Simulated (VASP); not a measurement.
# DySb (Fm-3m) in VASP: further runs, part 2 of 2

VASP 6.6.1. The steps go on from the part before.

### Step 5. Single point, PBE, collinear spin, ferromagnetic start

INCAR

```
SYSTEM = DySb
PREC = Accurate
ENCUT = 400
EDIFF = 1E-6
ISMEAR = 1
SIGMA = 0.15
LREAL = .False.
LASPH = .True.
NELM = 100
ALGO = Normal
ISIF = 2
LWAVE = .False.
LCHARG = .False.
ISPIN = 2
MAGMOM = 5 0
LORBIT = 11
LMAXMIX = 6
GGA = PE
NBANDS = 18
ADDGRID = .False.
```

KPOINTS

```
Automatic mesh
0
Gamma
  16 16 16
  0 0 0
```

POSCAR

```
DySb
1.0
    0.0000000000      3.0765000000      3.0765000000
    3.0765000000      0.0000000000      3.0765000000
    3.0765000000      3.0765000000      0.0000000000
Dy Sb
1 1
Direct
    0.0000000000      0.0000000000      0.0000000000
    0.5000000000      0.5000000000      0.5000000000
```

Potentials or basis: VASP PAW PBE potentials, release 64 (Dy_3, Sb), 4f in core.

Run with:

```console
$ cat potpaw_PBE.64/Dy_3/POTCAR potpaw_PBE.64/Sb/POTCAR > POTCAR
$ mpirun -np 1 vasp_std > vasp.out
```

OUTCAR:

```text
SYSTEM = DySb
   PREC = Accurate
   ENCUT = 400
   EDIFF = 1E-6
   ISMEAR = 1
   LREAL = .False.
   LASPH = .True.
   NELM = 100
   ISIF = 2
   ISPIN = 2
   LORBIT = 11
   GGA = PE

 Found    145 irreducible k-points:

 Following reciprocal coordinates:
            Coordinates               Weight
  0.000000  0.000000  0.000000      1.000000
  0.062500  0.000000  0.000000      8.000000
  0.125000  0.000000  0.000000      8.000000
  0.187500  0.000000  0.000000      8.000000
  0.250000  0.000000  0.000000      8.000000
  0.312500  0.000000  0.000000      8.000000
   k-points           NKPTS =    145   k-points in BZ     NKDIM =    145   number of bands    NBANDS=     18
   number of dos      NEDOS =    301   number of ions     NIONS =      2
   total plane-waves  NPLWV =  21952
   dimension x,y,z NGX =    28 NGY =   28 NGZ =   28
   dimension x,y,z NGXF=    56 NGYF=   56 NGZF=   56
   ions per type =               1   1
   NGX,Y,Z   is equivalent  to a cutoff of  10.70, 10.70, 10.70 a.u.
   NGXF,Y,Z  is equivalent  to a cutoff of  21.40, 21.40, 21.40 a.u.
 SYSTEM =  DySb
   PREC   = accura    normal or accurate (medium, high low for compatibility)
   ISTART =      0    job   : 0-new  1-cont  2-samecut
   ICHARG =      2    charge: 1-file 2-atom 10-const
   ISPIN  =      2    spin polarized calculation?
   LNONCOLLINEAR =      F non collinear calculations
   LSORBIT =      F    spin-orbit coupling
   LASPH  =      T    aspherical Exc in radial PAW
   ENCUT  =  400.0 eV  29.40 Ry    5.42 a.u.   7.10  7.10  7.10*2*pi/ulx,y,z
   NELM   =    100;   NELMIN=  2; NELMDL= -5     # of ELM steps
   EDIFF  = 0.1E-05   stopping-criterion for ELM
   LREAL  =      F    real-space projection
   EDIFFG = 0.1E-04   stopping-criterion for IOM
   NSW    =      0    number of steps for IOM
   IBRION =     -1    ionic relax: 0-MD 1-quasi-New 2-CG
   NFREE  =      0    steps in history (QN), initial steepest desc. (CG)
   ISIF   =      2    stress and relaxation
   ISYM   =      2    0-nonsym 1-usesym 2-fastsym
   POTIM  = 0.5000    time-step for ionic-motion
   TEBEG  =    0.0;   TEEND  =   0.0 temperature during run
   PSTRESS=    0.0 pullay stress
   NELECT =      14.0000    total number of electrons
   NUPDOWN=      -1.0000    fix difference up-down
   EMIN   =  10.00;   EMAX   =-10.00  energy-range for DOS
   EFERMI =   0.00;   METHOD = LEGACY
   ISMEAR =     1;   SIGMA  =   0.15  broadening in eV -4-tet -1-fermi 0-gaus
   EFERMI_NEDOS =   21; number of points for ismear=-14 and -15
   IALGO  =     38    algorithm
   IMIX   =      4    mixing-type and parameters
[... 36 lines left out ...]
 fundamental gap:      0.0343438722
 Fermi energy:         5.2146457344

 spin component 1

 k-point     1 :       0.0000    0.0000    0.0000
  band No.  band energies     occupation
      1     -18.2705      1.00000
      2     -18.2705      1.00000
      3     -18.2705      1.00000
      4      -4.8162      1.00000
      5       5.9967     -0.00000
      6       5.9967     -0.00000
[... 103 lines left out ...]
      5       2.0156      1.00000
      6       3.7660      1.00000
[... 10 lines left out ...]
     17      15.5604      0.00000
     18      17.5926      0.00000

 [... further k-points ...]

 spin component 2

 k-point     1 :       0.0000    0.0000    0.0000
  band No.  band energies     occupation
      1     -18.2706      1.00000
      2     -18.2706      1.00000
      3     -18.2706      1.00000
      4      -4.8163      1.00000
      5       5.9966     -0.00000
      6       5.9966     -0.00000
[... 103 lines left out ...]
      5       2.0155      1.00000
      6       3.7659      1.00000
[... 10 lines left out ...]
     17      15.5604      0.00000
     18      17.5925      0.00000

 [... further k-points ...]

------------------------ aborting loop because EDIFF is reached ----------------------------------------

  FORCE on cell =-STRESS in cart. coord.  units (eV):
  Direction    XX          YY          ZZ          XY          YZ          ZX
  --------------------------------------------------------------------------------------
  -------------------------------------------------------------------------------------
  Total        0.4994986      0.4994986      0.4994986      0.0000000      0.0000000     -0.0000000
  in kB       13.7418143     13.7418143     13.7418143      0.0000000      0.0000000     -0.0000000
  external PRESSURE =      13.7418143 kB  Pullay stress =       0.0000000 kB

 VOLUME and BASIS-vectors are now :
 -----------------------------------------------------------------------------
  energy-cutoff  :      400.00
  volume of cell :       58.24
      direct lattice vectors                 reciprocal lattice vectors
     0.000000000  3.076500000  3.076500000    -0.162522347  0.162522347  0.162522347
     3.076500000  0.000000000  3.076500000     0.162522347 -0.162522347  0.162522347
     3.076500000  3.076500000  0.000000000     0.162522347  0.162522347 -0.162522347

 POSITION                                       TOTAL-FORCE (eV/Angst)
 -----------------------------------------------------------------------------------
      0.00000      0.00000      0.00000         0.000000      0.000000      0.000000
      3.07650      3.07650      3.07650         0.000000      0.000000     -0.000000
 -----------------------------------------------------------------------------------
    total drift:                                0.000000      0.000000      0.000000

  FREE ENERGIE OF THE ION-ELECTRON SYSTEM (eV)
  ---------------------------------------------------
  free  energy   TOTEN  =       -10.9354166278 eV

  energy  without entropy=      -10.9352313578  energy(sigma->0) =      -10.93535487

 total charge

# of ion       s       p       d       tot
------------------------------------------
    1        0.282   6.504   1.127   7.912
    2        1.115   1.455   0.014   2.584
--------------------------------------------------
tot          1.397   7.959   1.141  10.496

 magnetization (x)

# of ion       s       p       d       tot
------------------------------------------
    1       -0.000  -0.000  -0.000  -0.000
    2        0.000   0.000  -0.000   0.000
--------------------------------------------------
tot          0.000  -0.000  -0.000  -0.000
```

Wall time 97 s (1 thread of Intel Xeon Platinum 8559C (Emerald Rapids), shared host); peak memory 0.29 GiB.

These settings aren't checked as converged: the numbers below hold their error.

What came out:

```
Free energy                                           : -10.9354 eV
Pressure                                              : 1.4 GPa
Band gap on the k mesh                                : none (metal or under the smearing width)
Net moment                                            : 0.00 μB per cell
Valence electrons inside the program's atomic spheres : Dy 7.91; Sb 2.58
```

Caveat: the magnetic or orbital state may not be the lowest; spin-orbit coupling is left out, which moves the levels of the heavy elements; the 4f electrons are frozen in the core as for a trivalent ion, so they carry no moment and show no levels.
